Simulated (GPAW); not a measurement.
The system is MnNi3.

```xyz
4
Lattice="3.5930 0.0000 0.0000 0.0000 3.5930 0.0000 0.0000 0.0000 3.5930" Properties=species:S:1:pos:R:3 pbc="T T T"
Ni    1.7965    1.7965    0.0000
Ni    1.7965    0.0000    1.7965
Ni    0.0000    1.7965    1.7965
Mn    0.0000    0.0000    0.0000
```

| Item | Value |
| --- | --- |
| Program | GPAW 26.7.0 |
| Task | relaxation of cell and atoms |
| Functional | PBEsol |
| Potentials or basis | PAW data sets generated in the run's folder for this functional |
| Cutoff | 600 eV |
| Basis | pw |
| k mesh | 6 × 6 × 6 |
| Occupations | fermi-dirac, width 0.05 eV |
| Spin | collinear spin, ferromagnetic start |
| Starting moments | [1.0, 1.0, 1.0, 4.0] μB |

At the start: pressure -11.3 GPa; volume 11.60 Å³/atom.

Task: Where does the relaxation end?

Result: Over 4 steps the energy falls by 25.7 meV/atom and the volume is 10.89 Å³/atom (-6.1 %); space group Pm-3m (No. 221, to 0.05 Å); moment 4.47 μB per cell.

Step by step:
| step | energy change (eV) | largest force (eV/Å) | pressure (GPa) | volume (Å³) |
| --- | --- | --- | --- | --- |
| 1 | 0.0000 | 0.0000 | -11.34 | 46.38 |
| 2 | -0.0267 | 0.0000 | -9.97 | 45.98 |
| 3 | -0.1020 | 0.0000 | 0.95 | 43.33 |
| 4 | -0.1029 | 0.0000 | -0.05 | 43.54 |

Final structure:
```cif
data_structure
_symmetry_space_group_name_H-M 'P 1'
_symmetry_Int_Tables_number 1
_cell_length_a 3.5180
_cell_length_b 3.5180
_cell_length_c 3.5180
_cell_angle_alpha 90.000
_cell_angle_beta 90.000
_cell_angle_gamma 90.000
_cell_volume 43.54
loop_
_atom_site_label
_atom_site_type_symbol
_atom_site_fract_x
_atom_site_fract_y
_atom_site_fract_z
_atom_site_occupancy
Ni1 Ni 0.50000 0.50000 0.00000 1
Ni2 Ni 0.50000 0.00000 0.50000 1
Ni3 Ni 0.00000 0.50000 0.50000 1
Mn1 Mn 0.00000 0.00000 0.00000 1
```

Caveat: each step starts from the last one's moments, so a moment once lost doesn't come back; the stock nickel data set gives pressures a few GPa off other programs; the real-space grid changes only in steps as the cell moves.

Time and hardware: the PBEsol cell relaxation behind this (4 atoms in its input) took 4.4 min of wall time on one thread of Arm Neoverse V2. The host was shared, so the time is rough.
